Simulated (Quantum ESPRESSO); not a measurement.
**BeSe under changes of volume**

One of the cells (16.290 Å³/atom); the others are scaled copies at fixed shape and fractional positions:

```
Se Be
1.0
     0.00000    2.53500    2.53500
     2.53500    0.00000    2.53500
     2.53500    2.53500    0.00000
Se Be
1 1
Cartesian
  3.8025 3.8025 3.8025
  0.0000 0.0000 0.0000
```

* Program: Quantum ESPRESSO 7.5
* Functional: LDA
* Potentials or basis: GBRV 1.5 LDA
* Cutoff: 612 eV
* Density cutoff: 4898 eV
* k mesh: 9 × 9 × 9
* Occupations: fermi-dirac, width 0.05 eV
* Spin: no spin polarisation

| volume (Å³/atom) | energy over the lowest point (meV/atom) | pressure (GPa) | gap on the mesh (eV) |
| --- | --- | --- | --- |
| 15.313 | ? | ? | ? |
| 15.639 | 10.72 | 4.6 | 2.37 |
| 15.965 | 3.41 | 2.6 | 2.41 |
| 16.290 | 0.00 | 0.7 | 2.46 |
| 16.616 | 0.12 | -0.9 | 2.50 |
| 16.942 | 3.48 | -2.4 | 2.54 |
| 17.268 | 9.75 | -3.8 | 2.58 |

Task: What does the run at 15.313 Å³/atom give?

Result: Energy over the lowest point 22.33 meV/atom; pressure 6.8 GPa; gap on the mesh 2.32 eV.

Worked out: A Birch-Murnaghan fit of order 3 (a polynomial in V^(-2/3)) to the other rows has its minimum at 16.44 Å³/atom with B0 = V·E''(V) = 84 GPa and B' = 3.8. It gives 22.34 meV/atom at 15.313 Å³/atom, against the run's 22.33, and -dE/dV = 6.8 GPa, against 6.8. A straight line through the other rows of the gap, of slope 2.13 eV per unit of ln V, extrapolates to 2.32 eV, against the run's 2.32.

Energies are extrapolated to zero smearing.

Caveats: an odd mesh through Γ misses points on the zone boundary, where band edges often lie. Spin-orbit coupling on Se is left out.

Cost: 7 timed runs behind this (LDA single point; inputs of 2 atoms) took 3.1 to 3.6 s of wall time each (median 3.5 s), on 2 MPI ranks of AMD EPYC 9R45 (Zen 5). Launch command: `OMP_NUM_THREADS=1 mpirun -n 2 pw.x -nk 2 -in pw.in > pw.out`. The hosts were shared with other jobs, which can slow a run.
